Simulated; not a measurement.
# WO$_{3}$: course of a relaxation

Computed with DFT PBE+U, scalar-relativistic, plane waves, PAW. (420 eV cutoff, 8×8×8 k-mesh, Gaussian smearing of 0.02 eV, no spin polarisation, U_eff W 6.2 eV on d shells)

What was changed: relaxed at 50 GPa.

Spin–orbit coupling is left out, which can shift energies with elements as heavy as these.

Other phases may be more stable at this pressure.

Command:

```bash
dft run input.yaml --threads 1 --pin off --max-ram 2560MiB --backend cpu --events-out ev --progress --plain --runs-dir out
```

Input:

```yaml
crystal:
  lattice:
    - [3.6326885672, 0.0, 0.0]
    - [0.0, 3.6326885672, 0.0]
    - [0.0, 0.0, 3.6326885672]
  atoms:
    - { symbol: W, position: [0.0, 0.0, 0.0] }
    - { symbol: O, position: [0.0, 0.0, 0.5] }
    - { symbol: O, position: [0.0, 0.5, 0.0] }
    - { symbol: O, position: [0.5, 0.0, 0.0] }
basis:
  ecutwfc: 420
kpoints:
  mp_grid: { grid: [8, 8, 8] }
hamiltonian:
  xc: pbe
  hubbard: { sites: [{ species: W, l: d, u_eff: 6.2 }] }
scf:
  occupations: { method: gaussian, width: 0.02 }
output:
  forces: true
  stress: true
  eigenvalues: true
relax:
  adjacent_minimum: "off"
  f_tol: 0.008
  max_steps: 50
  cell: { stress_tol: 0.08, p_target: 50.0 }
```

F is the free energy. Steps run on the plane waves of an earlier cell, but the last one, and at times one on the way, on a freshly chosen basis, so a repeated geometry can differ a little in energy. The relaxation lowers the enthalpy F + PV at the target pressure, so F itself can rise.

Steps:

```
step F − F(1) (eV) largest force component (eV/Å) V (Å³/atom) P (GPa)
   1         0.0000                           0.000       11.985    51.96
   2        -0.0877                           0.000       12.055    49.33
   3        -0.0657                           0.000       12.037    49.99
   4        -0.0664                           0.000       12.037    50.03
```

Relaxed structure:

```xyz
4
Lattice="3.6380 0.0000 0.0000 0.0000 3.6380 0.0000 0.0000 0.0000 3.6380" Properties=species:S:1:pos:R:3 pbc="T T T"
W     0.0000    0.0000    0.0000
O     0.0000    0.0000    1.8190
O     0.0000    1.8190    0.0000
O     1.8190    0.0000    0.0000
```

The structure is cubic, space group Pm-3m (No. 221). The conventional cell has a = 3.638 Å, b = 3.638 Å, c = 3.638 Å, α = 90.00°, β = 90.00°, γ = 90.00°. W (site symmetry m-3m) has 6 O at 1.82 Å as nearest neighbours. Around O (site symmetry 4/mmm) lie 2 W at 1.82 Å.

The run converged. Time: 30 s on 1 thread of AMD EPYC (Zen 3), on a shared host, peak memory 0.38 GiB.